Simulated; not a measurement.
Runs of the program on TiRh. The structure is cubic, space group Pm-3m (No. 221). The conventional cell has a = 3.115 Å, b = 3.115 Å, c = 3.115 Å, α = 90.00°, β = 90.00°, γ = 90.00°. Rh (site symmetry m-3m) has 8 Ti at 2.70 Å as nearest neighbours. Around Ti (site symmetry m-3m) lie 8 Rh at 2.70 Å. The cell comes from a database or a generator and needn't be the stable form of this composition.

```tsv
task	level	cell	k mesh	cutoff (eV)	smearing	points for each segment of the path	atoms under strain	gap on the mesh (eV)	pressure (GPa)	relaxed volume (Å³/atom)
single point	PBE	as given	9 × 9 × 9	420	gaussian 0.012 eV	-	-	none	-0.9	-
band structure	r2SCAN	as given	9 × 9 × 9	500	fermi-dirac 0.05 eV	14	-	none	-4.5	-
elastic constants	LDA	as given	7 × 7 × 7	420	fermi-dirac 0.05 eV	-	clamped	none	(a)	-
relaxation of cell and atoms	revPBE	relaxed	9 × 9 × 9	420	fermi-dirac 0.05 eV	-	-	none	0.0	(b)
band structure	BLYP	as given	9 × 9 × 9	420	fermi-dirac 0.05 eV	14	-	none	6.3	-
relaxation of cell and atoms	BLYP	relaxed	9 × 9 × 9	420	fermi-dirac 0.05 eV	-	-	none	0.0	15.64
phonons	PBE	as given	7 × 7 × 7	420	fermi-dirac 0.05 eV	-	-	none	-	-
```

Alike in all rows: potentials or basis built-in PAW; no spin polarisation.

Question: Estimate the missing entries.

Answer: (a) -13.4; (b) 15.28.

Caveats: the PAW data sets come from PBE, with cores solved anew for the run's functional, which leaves a small shift of forces and pressure (some runs); the plane-wave basis is chosen anew once the cell has moved, so the energies of steps on either side of that aren't comparable (some runs); the cell is more than 3 GPa from zero pressure, which shifts response properties (some runs); the elastic tensor has a negative eigenvalue, so either the cell is unstable as it stands or the mesh is too thin (some runs).

A k mesh can miss the band edges, and the runs leave out spin-orbit coupling on Rh.

A gap of «none» marks a metal or a gap under the smearing width.

Wall-clock times: PBE single point (2 atoms), 0.61 s; BLYP band structure (2 atoms), 1.2 s; revPBE cell relaxation (2 atoms), 2.6 s; r2SCAN band structure (2 atoms), 2.8 s; BLYP cell relaxation (2 atoms), 3.2 s; PBE phonon run, 4.4 s; LDA elastic-constant run (2 atoms), 4.8 s. They ran on 2 threads of Arm Neoverse V1 or Arm Neoverse V2. Launch command: `dft run input.yaml --threads 2 --pin off --max-ram 5632MiB --backend cpu --events-out ev --progress --plain --runs-dir out`. Each time covers all that its run computed. The hosts were shared, so the times are rough. The program was a development build.
